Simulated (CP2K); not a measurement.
# GaSe (R3m) in CP2K: reference runs

Aim: a first look at GaSe with PBEsol, on the cell as given.

All numbers are computed with CP2K 2026.2; they aren't measurements. Logs are shortened: lines on timing, memory, paths and dates and some standing lists are left out, and cuts for length are marked.

### Step 1. Starting point

Symmetry: R3m, No. 160, trigonal system. The conventional cell has a = 3.774 Å, b = 3.774 Å, c = 26.114 Å, α = 90.00°, β = 90.00°, γ = 120.00°. Se (site symmetry 3m) has 3 Ga at 2.47 Å as nearest neighbours. Se (site symmetry 3m) has 3 Ga at 2.47 Å as nearest neighbours. Ga (site symmetry 3m) is surrounded by 1 Ga at 2.44 Å and 3 Se at 2.47 Å. Ga (site symmetry 3m) is surrounded by 1 Ga at 2.44 Å and 3 Se at 2.47 Å.

Measurements of this composition are mostly on another form, of space group No. 187.

### Step 2. Single point, PBEsol

Input file gase_scf.inp:

```
&GLOBAL
  PROJECT gase_scf
  RUN_TYPE ENERGY_FORCE
  PRINT_LEVEL LOW
&END GLOBAL
&FORCE_EVAL
  METHOD QS
  STRESS_TENSOR ANALYTICAL
  &DFT
    BASIS_SET_FILE_NAME BASIS_MOLOPT_UZH
    POTENTIAL_FILE_NAME POTENTIAL_UZH
    &MGRID
      CUTOFF 450
      REL_CUTOFF 60
      NGRIDS 4
    &END MGRID
    &QS
      METHOD GPW
      EPS_DEFAULT 1.0E-10
    &END QS
    &KPOINTS
      SCHEME MONKHORST-PACK 8 8 8
      GAMMA_CENTERED T
      SYMMETRY T
      SYMMETRY_BACKEND SPGLIB
    &END KPOINTS
    &SCF
      SCF_GUESS ATOMIC
      EPS_SCF 1.0E-6
      MAX_SCF 100
      ADDED_MOS 14
      CHOLESKY OFF
      EPS_EIGVAL 1.0E-7
      &DIAGONALIZATION ON
        ALGORITHM STANDARD
      &END DIAGONALIZATION
      &MIXING ON
        METHOD BROYDEN_MIXING
        ALPHA 0.4
        BETA 1.5
        NBUFFER 8
      &END MIXING
      &SMEAR ON
        METHOD FERMI_DIRAC
        ELECTRONIC_TEMPERATURE 580.23
      &END SMEAR
    &END SCF
    &XC
      &XC_FUNCTIONAL
        &GGA_X_PBE_SOL
        &END GGA_X_PBE_SOL
        &GGA_C_PBE_SOL
        &END GGA_C_PBE_SOL
      &END XC_FUNCTIONAL
    &END XC
    &PRINT
      &KPOINTS ON
      &END KPOINTS
      &MULLIKEN ON
      &END MULLIKEN
      &MO ON
        ENERGIES T
        OCCUPATION_NUMBERS T
        &EACH
          QS_SCF 0
        &END EACH
        ADD_LAST NUMERIC
      &END MO
      &LOWDIN ON
      &END LOWDIN
      &HIRSHFELD ON
        SHAPE_FUNCTION DENSITY
      &END HIRSHFELD
    &END PRINT
  &END DFT
  &SUBSYS
    &CELL
      A 8.9732895000 0.0000000000 0.0000000000
      B 8.1795761869 3.6897774801 0.0000000000
      C 8.1795761869 1.7595203368 3.2432308023
      PERIODIC XYZ
    &END CELL
    &COORD
      Se  14.5908448486 3.1386575118 1.8680187911
      Se  19.1936912724 4.1287823918 2.4573063684
      Ga  24.1554844648 5.1961208247 3.0925487425
      Ga  1.1858987477 0.2551003764 0.1518267906
    &END COORD
    &KIND Se
      BASIS_SET TZVP-MOLOPT-PBE-GTH-q6
      POTENTIAL GTH-PBE-q6
    &END KIND
    &KIND Ga
      BASIS_SET TZVP-MOLOPT-PBE-GTH-q13
      POTENTIAL GTH-PBE-q13
    &END KIND
    &PRINT
      &ATOMIC_COORDINATES ON
      &END ATOMIC_COORDINATES
      &CELL ON
      &END CELL
    &END PRINT
  &END SUBSYS
  &PRINT
    &FORCES ON
    &END FORCES
    &STRESS_TENSOR ON
    &END STRESS_TENSOR
  &END PRINT
&END FORCE_EVAL
```

Potentials or basis: POTENTIAL_UZH Se GTH-PBE-q6, Ga GTH-PBE-q13; TZVP-MOLOPT-PBE-GTH basis.

Run with:

```console
> OMP_NUM_THREADS=1 mpirun -n 4 cp2k.psmp -i gase_scf.inp -o gase_scf.out
```

gase_scf.out:

```text

 CP2K| version string:                                       CP2K version 2026.2
 CP2K| Input file name                                              gase_scf.inp

 GLOBAL| Force Environment number                                              1
 GLOBAL| Basis set file name                                    BASIS_MOLOPT_UZH
 GLOBAL| Potential file name                                       POTENTIAL_UZH
 GLOBAL| MM Potential file name                                     MM_POTENTIAL
 GLOBAL| Coordinate file name                                      __STD_INPUT__
 GLOBAL| Method name                                                        CP2K
 GLOBAL| Project name                                                   gase_scf
 GLOBAL| Run type                                                   ENERGY_FORCE
 GLOBAL| FFT library                                                       FFTW3
 GLOBAL| Diagonalization library                                       ScaLAPACK
 GLOBAL| Cholesky decomposition library                                ScaLAPACK
 GLOBAL| DGEMM library                                                      BLAS
 GLOBAL| Direct generalized diagonalization requested                          F
 GLOBAL| Matrix multiplication library                                 ScaLAPACK
 GLOBAL| Global print level                                                  LOW
 GLOBAL| Total number of message passing processes                             4
 GLOBAL| Number of threads for this process                                    1
 GLOBAL| CPU model name            Intel(R) Xeon(R) Platinum 8375C CPU @ 2.90GHz

 CELL| Volume [angstrom^3]:                                           107.381561
 CELL| Vector a [angstrom]:       8.973     0.000     0.000   |a| =     8.973290
 CELL| Vector b [angstrom]:       8.180     3.690     0.000   |b| =     8.973289
 CELL| Vector c [angstrom]:       8.180     1.760     3.243   |c| =     8.973289
 CELL| Angle (b,c), alpha [degree]:                                    24.279965
 CELL| Angle (a,c), beta  [degree]:                                    24.279965
 CELL| Angle (a,b), gamma [degree]:                                    24.279965
 CELL| Numerically orthorhombic:                                              NO
 CELL| Periodicity                                                           XYZ

 CELL_REF| Volume [angstrom^3]:                                       107.381561
 CELL_REF| Vector a [angstrom     8.973     0.000     0.000   |a| =     8.973290
 CELL_REF| Vector b [angstrom     8.180     3.690     0.000   |b| =     8.973289
 CELL_REF| Vector c [angstrom     8.180     1.760     3.243   |c| =     8.973289
 CELL_REF| Angle (b,c), alpha [degree]:                                24.279965
 CELL_REF| Angle (a,c), beta  [degree]:                                24.279965
 CELL_REF| Angle (a,b), gamma [degree]:                                24.279965
 CELL_REF| Numerically orthorhombic:                                          NO
 CELL_REF| Periodicity                                                       XYZ
[... 9 lines left out ...]
 TOTAL NUMBERS AND MAXIMUM NUMBERS

[... 140 lines left out ...]
  Exchange-correlation energy:                                -24.12851291256876
  Electronic entropic energy:                                  -0.00000000423137
  Fermi energy:                                                 0.12157923424945

  Total energy:                                              -167.76349596316325
  Total energy (extrapolated to T->0):                       -167.76349596104757

 MO| EIGENVALUES AND OCCUPATION NUMBERS FOR K POINT 1
 MO|
 MO|  Index      Eigenvalue [a.u.]        Eigenvalue [eV]             Occupation
 MO|      1              -0.442420             -12.038853               2.000000
 MO|      2              -0.436294             -11.872159               2.000000
 MO|      3              -0.436294             -11.872159               2.000000
 MO|      4              -0.433465             -11.795192               2.000000
 MO|      5              -0.433465             -11.795192               2.000000
 MO|      6              -0.433343             -11.791875               2.000000
[... 536 lines left out ...]
 MO|     32               0.534953              14.556804               0.000000
 MO|     33               0.580718              15.802145               0.000000
 MO| Sum:                                                              38.000000
 MO| E(Fermi):            0.121579 a.u.          3.308339 eV

 [... the levels of further k-points ...]

 !-----------------------------------------------------------------------------!
                     Mulliken Population Analysis

 #  Atom  Element  Kind  Atomic population                           Net charge
       1     Se       1          5.751690                              0.248310
       2     Se       1          5.736477                              0.263523
       3     Ga       2         13.244855                             -0.244855
       4     Ga       2         13.266979                             -0.266979
 # Total charge                             38.000000                 -0.000000

 !-----------------------------------------------------------------------------!

 !-----------------------------------------------------------------------------!
                           Hirshfeld Charges

  #Atom  Element  Kind  Ref Charge     Population                    Net charge
      1       Se     1       6.000          6.105                        -0.105
      2       Se     1       6.000          6.104                        -0.104
      3       Ga     2      13.000         12.896                         0.104
      4       Ga     2      13.000         12.895                         0.105

  Total Charge                                                           -0.000
 !-----------------------------------------------------------------------------!

 LOWDIN POPULATION ANALYSIS

 #  Atom  Element  Kind  Atomic population                           Net charge
       1     Se       1          4.765691                              1.234309
       2     Se       1          4.760517                              1.239483
       3     Ga       2         14.239629                             -1.239629
       4     Ga       2         14.234163                             -1.234163
 # Total charge                             38.000000                 -0.000000

 ENERGY| Total FORCE_EVAL ( QS ) energy [hartree]           -167.763495784625377

 FORCES| Atomic forces [hartree/bohr]
 FORCES|   Atom     x               y               z               |f|
 FORCES|      1 -4.78133938E-03 -1.02854209E-03 -6.12161613E-04   4.92887888E-03
 FORCES|      2  4.97498782E-03  1.07018044E-03  6.36930942E-04   5.12849598E-03
 FORCES|      3 -3.19206058E-03 -6.86654632E-04 -4.08672585E-04   3.29055598E-03
 FORCES|      4  4.64297416E-06  1.02238110E-06  6.20667159E-07   4.79454897E-06
 FORCES| Sum    -2.99376917E-03 -6.43993901E-04 -3.83282589E-04
 FORCES| Total atomic force                                       3.08614444E-03

 STRESS| Analytical stress tensor [bar]
 STRESS|                        x                   y                   z
 STRESS|      x        2.11510433916E+04   3.97055955582E+03   2.36316581941E+03
 STRESS|      y        3.97055955582E+03   3.54659080483E+03   5.08323708070E+02
 STRESS|      z        2.36316581941E+03   5.08323708070E+02   2.99503200491E+03
 STRESS| 1/3 Trace                                             9.23088873379E+03
 STRESS| Determinant                                           1.61719801175E+11

 STRESS| Eigenvectors and eigenvalues of the analytical stress tensor [bar]
 STRESS|                        1                   2                   3
 STRESS| Eigenvalues   2.69248143316E+03   2.69250190916E+03   2.23076828591E+04
 STRESS|      x          -0.213376696363     -0.115917573308      0.970068812841
 STRESS|      y           0.488346443657      0.847334209792      0.208668368190
 STRESS|      z           0.846160821840     -0.518254621894      0.124193439718
```

It took 98 s on 4 MPI ranks of Intel Xeon Platinum 8375C at 2.90GHz (Ice Lake), shared host.

What came out:

- Free energy: -4565.0769 eV
- Pressure: 0.9 GPa
- Band gap on the k mesh: 1.16 eV, direct
- Mulliken charges: Se +0.25, +0.26; Ga -0.24, -0.27 e
- Hirshfeld charges: Se -0.10; Ga +0.10 e

Stress tensor (GPa, compression positive):
```
2.12 0.40 0.24
0.40 0.35 0.05
0.24 0.05 0.30
```

Caveat: Mulliken charges move with the basis; the potentials were made for another functional, which shifts forces and pressure; the basis of atomic orbitals isn't converged, which shifts pressures, moduli and gaps. A k mesh can miss the band edges.
